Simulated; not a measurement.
**KNiF3: convergence with k mesh**

Input of the first run (k mesh 2 × 2 × 2); the others differ in this setting and in those tied to it:

Contents of input.yaml:

```yaml
crystal:
  lattice:
    - [4.0, 0.0, 0.0]
    - [0.0, 4.0, 0.0]
    - [0.0, 0.0, 4.0]
  atoms:
    - { symbol: Ni, position: [0.5, 0.5, 0.5], spin: 1.0 }
    - { symbol: K, position: [0.0, 0.0, 0.0] }
    - { symbol: F, position: [0.5, 0.0, 0.5] }
    - { symbol: F, position: [0.0, 0.5, 0.5] }
    - { symbol: F, position: [0.5, 0.5, 0.0] }
hamiltonian:
  xc: lda
  pseudopotentials: { kind: paw }
magnetization:
  spin_polarized: true
kpoints:
  mp_grid: { grid: [2, 2, 2] }
scf:
  occupations: { method: fermi_dirac, width: 0.05 }
output:
  forces: true
  stress: true
  eigenvalues: true
```

Potentials or basis: built-in PAW.

Command:

```console
$ dft run input.yaml --threads 2 --pin off --max-ram 5632MiB --backend cpu --events-out ev --progress --plain --runs-dir out
```

Hardware: 2 threads of Arm Neoverse V2, on a shared host.

```csv
k mesh,"energy less the tightest run, at zero smearing (meV/atom)",pressure (GPa),absolute moment (μB),SCF cycles,CPU time (s),peak memory (GiB)
2 × 2 × 2,-55.86,-9.49,0.00,14,3.5,0.31
3 × 3 × 3,-12.45,-8.64,0.00,15,3.8,0.32
4 × 4 × 4,-4.33,-6.27,1.69,15,3.9,0.32
5 × 5 × 5,0.43,-5.40,2.00,18,4.4,0.32
6 × 6 × 6,-0.80,-5.68,1.90,17,7.3,0.35
8 × 8 × 8,-0.23,-5.56,1.94,21,51,0.59
9 × 9 × 9,0.02,-5.60,1.92,19,13,0.39
11 × 11 × 11,0.00,-5.58,1.93,21,28,0.44
```

Against the tightest run, the energy stays within 1 meV/atom from 5 × 5 × 5 on; the pressure stays within 0.1 GPa from 8 × 8 × 8 on; the absolute moment stays within 0.02 μB from 8 × 8 × 8 on. Meshes of other sizes hit other points, so gaps and Fermi surfaces needn't settle smoothly. The tightest run that finished is the yardstick and may itself not be fully converged.

Caveat, for the tightest run too: the pressure holds a Pulay correction of +0.8 GPa for the finite cutoff; a cell with one magnetic atom can't hold antiferromagnetic order, which such compounds often take; semilocal functionals often make such compounds metallic where correlation or magnetic order opens a gap, which also shifts bond lengths; the PAW data sets come from PBE, with cores solved anew for the run's functional, which leaves a small shift of forces and pressure.
